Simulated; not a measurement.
A crystal relaxed with r2SCAN has space group Pm-3m (No. 221) and a = 3.878 Å.

| atom | site | x | y | z |
| --- | --- | --- | --- | --- |
| La | 1b | 0.5000 | 0.5000 | 0.5000 |
| Xx | 1a | 0.0000 | 0.0000 | 0.0000 |
| O | 3d | 0.0000 | 0.5000 | 0.0000 |

r2SCAN gives an indirect gap of 3.89 eV, from R to Γ; the least direct gap is 4.13 eV at Γ. The HSE06 gap is indirect, 4.73 eV (R to Γ), below the direct gap of 4.99 eV at Γ. Meshes: r2SCAN 6×6×6, HSE06 4×4×4. r2SCAN's ε∞ is 4.8 in all directions.

Q: Which element is Xx?
A. B
B. Tl
C. In
D. Ga

A: D. Xx is Ga: a 5-atom cell of LaGaO3 (Pm-3m) from a materials database. Around La lie 12 O at 2.74 Å; around Ga lie 6 O at 1.94 Å; around O lie 2 Ga at 1.94 Å and 4 La at 2.74 Å.

Spin-unpolarised throughout; all numbers are computed.

Spin-orbit coupling is left out.

The meshes of the hybrids are coarse, so their gaps aren't converged to the digits shown.

Time and hardware: 8 timed runs behind this (inputs of 5 atoms) needed 1.1 to 32 s of wall time each (median 3.9 s), on 4 threads of Arm Neoverse V1. The hosts were shared, and the program was a development build.
